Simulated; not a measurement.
A plane-wave DFT run (scalar-relativistic PAW potentials unless the input names others): input and command.

```yaml
crystal:
  lattice:
    - [3.2793906907, 0.0, 0.0]
    - [-1.6396953453, 2.8400356471, 0.0]
    - [0.0, 0.0, 5.2932331946]
  atoms:
    - { symbol: Zn, position: [0.6666666667, 0.3333333333, 0.5006044163], spin: 2.0 }
    - { symbol: Zn, position: [0.3333333333, 0.6666666667, 0.0006044163] }
    - { symbol: O, position: [0.6666666667, 0.3333333333, 0.8797055837] }
    - { symbol: O, position: [0.3333333333, 0.6666666667, 0.3797055837] }
basis:
  ecutwfc: 420
kpoints:
  mp_grid: { grid: [12, 12, 6] }
hamiltonian:
  xc: pbe
scf:
  occupations: { method: gaussian, width: 0.02 }
  max_iter: 50
output:
  forces: true
  eigenvalues: true
  stress: true
```

```bash
dft run input.yaml --threads 4 --pin off --max-ram 8192MiB --backend cpu --events-out ev --progress --plain --runs-dir out
```

Problem. Will this input run?

Solution. The program refuses it, because of a moment without spin polarisation (crystal.atoms[0].spin: not typed → 2.0). Without that key it is accepted.

Abridged log:
```
Error: inconsistent input (magnetization.spin_polarized): false but per-atom `spin:`, `per_species`, `initial_magnetization`, `magnetic_field`, or `spin_locking` is set
```